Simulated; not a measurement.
**Relativistic treatment of CsH**

```
Cs H
1.0
     0.00000    3.19125    3.19125
     3.19125    0.00000    3.19125
     3.19125    3.19125    0.00000
Cs H
1 1
Cartesian
  0.0000 0.0000 0.0000
  3.1913 3.1913 3.1913
```

Atoms are numbered in the order listed.

Structure from Materials Project entry mp-1057286 (possibly hypothetical), not relaxed further.

One fixed cell is solved with r²SCAN by LAPW (all electrons) under different relativistic treatments. Pressure is positive in compression.

Spin–orbit coupling is left out, though it moves levels of the heavy atoms by tenths of an eV or more.

The runs use a Γ-centred 7×7×7 k mesh, Fermi–Dirac smearing of 0.02 eV, basis error target 0.5 meV/atom, no spin polarisation.

| setting | P (GPa) | gap on the k mesh (eV) |
| --- | --- | --- |
| scalar-relativistic | -0.01 | 2.91 |
| non-relativistic | ? | 2.89 |
| scalar-relativistic, point nuclei | -0.02 | 2.91 |

What belongs in the row "non-relativistic", column "P (GPa)"?

0.12.

Cost: 3 timed runs behind this (inputs of 2 atoms) took 2.3 to 7.6 s of wall time each, on one thread of Arm Neoverse V2 (where recorded). Some hosts were shared with other jobs. The program was a development build.
